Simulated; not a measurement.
CaSi2:

```
CELL_PARAMETERS angstrom
3.85000 0.00000 0.00000
-1.92500 3.33420 0.00000
0.00000 0.00000 5.20000
ATOMIC_POSITIONS crystal
Ca 0.00000 0.00000 0.00000
Si 0.66667 0.33333 0.60000
Si 0.33333 0.66667 0.40000
```

Measurements of this composition are mostly on another form, of space group No. 166.

Base run:

* Program: an electronic-structure code
* Functional: PBE
* Potentials or basis: built-in PAW
* Cutoff: 420 eV (not typed: the program's choice for these potentials)
* k mesh: 8 × 8 × 5
* Occupations: fermi-dirac, width 0.05 eV
* Spin: no spin polarisation

Its results: band gap on the k mesh none (metal or under the smearing width); pressure -1.2 GPa; largest force 0.857 eV/Å.

Task: After a change of settings the same cell gave: band gap on the k mesh none (metal or under the smearing width); pressure -4.8 GPa; largest force 0.842 eV/Å. Which change was it?
A. occupations from fermi-dirac, width 0.05 eV to gaussian, width 0.011 eV
B. functional from PBE to LDA
C. functional from PBE to PBEsol

Result: B.

LDA binds more tightly than PBE, so the same cell stands under less pressure.

Caveats: the PAW data sets come from PBE, with cores solved anew for the run's functional, which leaves a small shift of forces and pressure (some runs).

Wall time of the runs with 3 atoms in the input: PBE single point, 0.71 s; LDA band structure, 1.5 s; PBEsol band structure, 1.5 s; PBE band structure, 1.5 s. They ran on 2 threads of Intel Xeon 6975P-C (Granite Rapids). The times give a sense of scale, and aren't a controlled comparison. The hosts were shared, so the times are rough. The program was a development build.
